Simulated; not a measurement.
The system is CaIrO3.

```
CELL_PARAMETERS angstrom
1.57330 -4.93450 0.00000
1.57330 4.93450 0.00000
0.00000 0.00000 7.30190
ATOMIC_POSITIONS crystal
Ir 0.00000 0.00000 0.00000
Ir 0.00000 0.00000 0.50000
Ca 0.75020 0.24980 0.25000
Ca 0.24980 0.75020 0.75000
O 0.62760 0.37240 0.55050
O 0.37240 0.62760 0.05050
O 0.37240 0.62760 0.44950
O 0.62760 0.37240 0.94950
O 0.07560 0.92440 0.25000
O 0.92440 0.07560 0.75000
```

Base run:

- Program: an electronic-structure code
- Functional: PBEsol
- Potentials or basis: built-in PAW
- Cutoff: 420 eV
- Density cutoff: 1680 eV
- k mesh: 7 × 7 × 3
- Occupations: fermi-dirac, width 0.05 eV
- Spin: no spin polarisation

Its results: band gap on the k mesh none (metal or under the smearing width); pressure -4.0 GPa; largest force 0.378 eV/Å.

After a change of settings the same cell gave: band gap on the k mesh none (metal or under the smearing width); pressure -10.0 GPa; largest force 0.551 eV/Å. Which change was it?
A. functional from PBEsol to r2SCAN; cutoff from 420 eV to 500 eV; density cutoff from 1680 eV to 2000 eV
B. k mesh from 7 × 7 × 3 to 9 × 9 × 4
C. functional from PBEsol to LDA
D. functional from PBEsol to r2SCAN; cutoff from 420 eV to 500 eV; density cutoff from 1680 eV to 2000 eV; k mesh from 7 × 7 × 3 to 9 × 9 × 4

C.

LDA binds more tightly than PBEsol, so the same cell stands under less pressure.

Caveats: the PAW data sets come from PBE, with cores solved anew for the run's functional, which leaves a small shift of forces and pressure.

Not every run made on this cell is shown here.

Cost: 8 timed runs behind this (inputs of 10 atoms) took 7.5 s to 4 min of wall time each (median 33 s), on 2 to 4 threads of various AMD EPYC and Arm Neoverse processors, plus one NVIDIA H100 GPU for 2 of the runs. For example: PBEsol single point, 7.5 s on 4 threads; r2SCAN band structure, 34 s on 4 threads. The times give a sense of scale, and aren't a controlled comparison. The hosts were shared, and the program was a development build.
